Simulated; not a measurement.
# MgBr2: gradients before and after relaxing the atoms

Start: a Materials Project structure (computed, not necessarily an observed phase), taken as it stands.

```
Mg Br
1.0
     3.85747    0.00000    0.00000
    -1.92873    3.34067    0.00000
     0.00000    0.00000    6.40192
Mg Br
1 2
Direct
  0.00000 0.00000 0.00000
  0.33333 0.66667 0.23348
  0.66667 0.33333 0.76652
```

Atoms are numbered from 1 in the order listed; like atoms form one site, named after its first atom.

The numbers come from a DFT calculation (PBE, plane waves and PAW, scalar-relativistic, 420 eV cutoff, Γ-centred 10×10×5 k-points, Fermi–Dirac smearing 0.01 eV).

The largest force at the start is 0.057 eV/Å. Relaxing the ions at fixed cell moves them by 0.009 Å at most (atom 2, Br) and 0.007 Å rms.

```
site  atom  moved (Å)  first shell before  first shell after  V_zz before (10²¹ V/m²)  η before
  Mg     1      0.000      6 Br at 2.68 Å     6 Br at 2.69 Å                     0.17      0.00
  Br     2      0.009      3 Mg at 2.68 Å     3 Mg at 2.69 Å                    -4.02      0.00
```

Task: What are V_zz and η after the relaxation?

Result: 

```
site  atom  V_zz after  η after  change of V_zz
  Mg     1        0.15     0.00           -0.02
  Br     2       -3.69     0.00           +0.33
```

The largest change of V_zz is on Br, from -4.02 to -3.69. In per cent, |V_zz| changes by -8 on Br (all sites that start above 0.5).

Cost: of two timed runs behind this (inputs of 3 atoms), the shorter took 5.8 s of wall time and the longer 12 s, on one thread of Arm Neoverse V2. Launch command: `dft run input.yaml --threads 1 --pin off --max-ram 3072MiB --backend cpu --events-out ev --progress --plain --runs-dir out`. The hosts were shared, so the times are rough. The program was a development build.
